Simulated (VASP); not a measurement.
Mn3AgN:

```
Ag Mn N
1.0
     4.01950    0.00000    0.00000
     0.00000    4.01950    0.00000
     0.00000    0.00000    4.01950
Ag Mn N
1 3 1
Direct
  0.00000 0.00000 0.00000
  0.50000 0.50000 0.00000
  0.50000 0.00000 0.50000
  0.00000 0.50000 0.50000
  0.50000 0.50000 0.50000
```

Base run:

- Program: VASP 6.6.1
- Functional: BLYP
- Potentials or basis: VASP PAW PBE potentials, release 64 (Ag, Mn_pv, N)
- Cutoff: 520 eV
- k mesh: 5 × 5 × 5
- Occupations: fermi-dirac, width 0.05 eV
- Spin: collinear spin, ferromagnetic start
- Starting moments: [0.0, 4.0, 4.0, 4.0, 0.0] μB

Its results: net moment 9.64 μB per cell.

Q: The run is repeated on the same cell with these changes: functional from BLYP to SCAN. What comes out?

A: Net moment 10.88 μB per cell; site moments Ag -0.05; Mn +3.65; N -0.09 μB.

Caveats: only a ferromagnetic start was run, and an antiferromagnetic order may lie lower in energy.

Wall times with 5 atoms in the input: BLYP band structure, 2.4 min; SCAN band structure, 7.9 min. They ran on one MPI rank of AMD EPYC 9R45 (Zen 5). Launch command: `mpirun -np 1 vasp_std > vasp.out`. Each time covers all that its run computed. The hosts were shared, so the times are rough.
